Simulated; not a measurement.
**CuSn: moving Cu off its site**

CuSn, P6_3/mmc, a = 4.201 Å, c = 5.066 Å. The structure is a COD entry; whether it is the stable form wasn't checked. The program: PBE, PAW, 420 eV, Γ-centred 12×12×10 mesh on 4 atoms, Gaussian smearing 0.15 eV; no spin polarisation.

```yaml
crystal:
  lattice:
    - [4.20067, 0.00000, 0.00000]
    - [-2.10033, 3.63788, 0.00000]
    - [0.00000, 0.00000, 5.06633]
  atoms:
    - { symbol: Cu, position: [0.00000, 0.00000, 0.00000] }
    - { symbol: Cu, position: [0.00000, 0.00000, 0.50000] }
    - { symbol: Sn, position: [0.33333, 0.66667, 0.25000] }
    - { symbol: Sn, position: [0.66667, 0.33333, 0.75000] }
```

Atom 1 (Cu) moves by x along the unit vector (0.000, 0.000, -1.000), with its periodic images; all else is held. y is the free energy of the cell over the start, F the force along the path summed over the moved atoms. Symmetry makes y even in x.

| x (Å) | y (meV) | F (eV/Å) |
| --- | --- | --- |
| -0.1000 | 33.70 | 0.68 |
| -0.0333 | 3.70 | 0.22 |
| 0.0000 | 0.00 | 0.00 |
| 0.0167 | ? | ? |
| 0.0500 | 8.36 | -0.34 |
| 0.0667 | 14.91 | -0.45 |
| 0.0833 | 23.31 | -0.56 |

**Question.** Fit y = c2 x² + c4 x⁴ to the energies of the other rows, give the force constant, and predict energy and force of the missing row.

**Answer.** Least squares on the rows shown. y = 3335.6 x² + 3443.3 x⁴. The force constant is 2 c2 = 6.67 eV/Å² (for all images moving together, not for a lone atom). The force −dy/dx at the missing row is -0.11 eV/Å (computed -0.11). At x = 0.0167 the fit asked for gives 0.93 meV. The run gave 0.93 meV, the same to the digits shown.

Cost: 7 runs of about 2.8 core-minutes in all, on Intel Xeon 6975P-C (Granite Rapids) (shared hosts).